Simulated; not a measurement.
The system is YCu.

```
Y Cu
1.0
     3.45812    0.00000    0.00000
     0.00000    3.45812    0.00000
     0.00000    0.00000    3.45812
Y Cu
1 1
Cartesian
  0.0000 0.0000 0.0000
  1.7291 1.7291 1.7291
```

The cell comes from a database or a generator and needn't be the stable form of this composition.

- Program: an electronic-structure code
- Task: relaxation of cell and atoms
- Functional: PBE
- Dispersion: D3(BJ)
- Potentials or basis: all-electron LAPW, scalar-relativistic
- Basis error allowed: 0.001 eV/atom
- k mesh: 8 × 8 × 8
- Occupations: methfessel-paxton, width 0.1 eV
- Spin: no spin polarisation

At the start: volume 20.68 Å³/atom.

**Question.** Where does the relaxation end?

**Answer.** Over 5 steps the energy falls by 3.9 meV/atom and the volume is 20.09 Å³/atom (-2.9 %); space group Pm-3m (No. 221, to 0.05 Å).

Step by step:
```
step  energy change (eV)  largest force (eV/Å)  volume (Å³)
   1              0.0000                0.0000        41.35
   2             -0.0051                0.0000        39.51
   3             -0.0078                0.0000        40.20
   4             -0.0078                0.0000        40.18
   5             -0.0078                0.0000        40.18
```

Final structure:
```xyz
2
Lattice="3.4249 0.0000 0.0000 0.0000 3.4249 0.0000 0.0000 0.0000 3.4249" Properties=species:S:1:pos:R:3 pbc="T T T"
Y     0.0000    0.0000    0.0000
Cu    1.7125    1.7125    1.7125
```

The PBE+D3(BJ) cell relaxation behind this (2 atoms in its input) needed 31 s of wall time on one thread of Intel Xeon at 2.7 GHz, with a peak memory of 0.34 GiB. The command was `dft run input.yaml --threads 1 --pin off --max-ram 3072MiB --backend cpu --events-out ev --progress --plain --runs-dir out`. The host was shared with other jobs. The program was a development build.
